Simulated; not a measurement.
Predict the output of the script below (the Python package of the program (0.2.0)).

Script `bands.py`:
```python
import warnings

import dft
import matplotlib.pyplot as plt
import numpy as np

warnings.simplefilter("ignore", dft.DeckWarning)

vectors = np.array([
    [3.863483, 0.0, 0.0],
    [-1.931741, 3.345874, 0.0],
    [0.0, 0.0, 6.341443],
])
xtal = (
    dft.Lattice.of(vectors)
    .atom("Al", (1 / 3, 2 / 3, 6.9e-05))
    .atom("Al", (2 / 3, 1 / 3, 0.500069))
    .atom("P", (1 / 3, 2 / 3, 0.374931))
    .atom("P", (2 / 3, 1 / 3, 0.874931))
)

path = [
    ("G", (0.0, 0.0, 0.0)),
    ("M", (0.5, 0.0, 0.0)),
    ("K", (0.33333, 0.33333, 0.0)),
    ("G", (0.0, 0.0, 0.0)),
    ("A", (0.0, 0.0, 0.5)),
]
calculation = (
    xtal.calculation()
    .functional(dft.Functional.LDA)
    .kpoints(6, 6, 4)
    .occupations("fixed")
    .band_structure([point for _, point in path], intervals=4)
    .scf(extra_bands=8)
    .density_of_states(energy_step=0.1, method="smearing", broadening_width=0.2)
    .band_densities([("v1", "v1"), ("c1", "c1")])
)
outcome = calculation.run(threads=1)
rep = outcome.report

n_atoms = len(rep["lattice"]["sites"])
print("F =", round(rep["free_energy_ev"], 4), "eV for", n_atoms, "atoms")
print("E(sigma -> 0) =", round(rep["energy_sigma0_ev"], 4), "eV, TS =", round(rep["entropy_ts_ev"], 5), "eV")
print("closed by", rep["closed_by"], "after", rep["n_iterations"], "iterations")

dos = outcome.density_of_states()
energy = np.asarray(dos.energies_ev) - dos.fermi_ev
states, count = np.asarray(dos.spin_summed_g_bin_mean_per_ev), np.asarray(dos.spin_summed_integrated)
g_fermi = float(np.interp(0.0, energy, states))
print(f"g(E_F) = {g_fermi:.3f} states/eV per cell")
for low, high in ((-10, -6), (-6, -3), (-3, 0), (0, 3)):
    print(f"states between {low} and {high} eV: {np.interp(high, energy, count) - np.interp(low, energy, count):.3f}")

for name, window in zip(("top filled band", "lowest empty band"), outcome.band_densities().windows):
    field = window.outcome.density.channels[0].density_e_per_ang3
    ratio = field.mean() ** 2 / np.mean(field ** 2)
    print(f"{name}: band {window.window.first}, participation ratio {ratio:.3f} of the cell")

bands = outcome.band_structure()
fermi = bands.fermi_energy_ev
print(f"zero of the bands: {fermi:.3f} eV, the Fermi level found on the SCF mesh")
reciprocal = 2 * np.pi * np.linalg.inv(outcome.lattice.cell_ang).T
steps = np.linalg.norm(np.diff(bands.kpoints_frac @ reciprocal, axis=0), axis=1)
distance = np.concatenate([[0], np.cumsum(steps)])
fig, ax = plt.subplots(figsize=(5, 4))
for channel, colour in zip(bands.channels, ("C0", "C3")):
    ax.plot(distance, channel.eigenvalues_ev - fermi, colour, lw=1)
ax.set_xticks(distance[::4], [label for label, _ in path])
ax.set(ylim=(-6, 6), ylabel="E - E_F (eV)", xlim=(0, distance[-1]))
ax.grid(axis="x")
fig.savefig("bands.png", dpi=100)
first = bands.channels[0].eigenvalues_ev - fermi
near = np.argsort(np.abs(first.mean(axis=0)))[:4]
for band in sorted(near):
    print(f"band {band + 1}: {first[:, band].min():.3f} to {first[:, band].max():.3f} eV")
```

```console
$ python bands.py
F = -2480.0508 eV for 4 atoms
E(sigma -> 0) = -2480.0508 eV, TS = 0.0 eV
closed by deck_thresholds after 6 iterations
g(E_F) = 0.271 states/eV per cell
states between -10 and -6 eV: 2.411
states between -6 and -3 eV: 4.840
states between -3 and 0 eV: 7.129
states between 0 and 3 eV: 1.934
top filled band: band 8, participation ratio 0.484 of the cell
lowest empty band: band 9, participation ratio 0.902 of the cell
zero of the bands: 4.900 eV, the Fermi level found on the SCF mesh
band 5: -4.143 to -0.512 eV
band 6: -3.373 to -0.115 eV
band 7: -2.622 to 0.000 eV
band 8: -2.457 to 0.000 eV
```

Reading the output:
- Absolute energies stand on the zero of these potentials, so only differences at equal settings mean something. A total without «per atom» is that of the cell as typed.
- Semilocal gaps usually lie well under measured ones.
- Under fixed occupations the level called the Fermi level is the highest filled one on the SCF mesh; off the mesh a filled band can lie a little above it.
- The crystal has a gap of about 1.80 eV on the mesh; any density of states at or just above the Fermi level is the tail of the broadening.
- The structure comes from a database of computed cells and needn't be a stable or known phase.
- Levels are Kohn-Sham eigenvalues on this mesh.
- The computed bands are complete only to about 6.2 eV above the Fermi level; beyond that the density of states is undercounted.
- Hardware and time: 6.2 s on 1 thread of Intel(R) Xeon(R) Processor @ 2.30GHz, with other jobs on the host, peak memory 0.54 GiB.
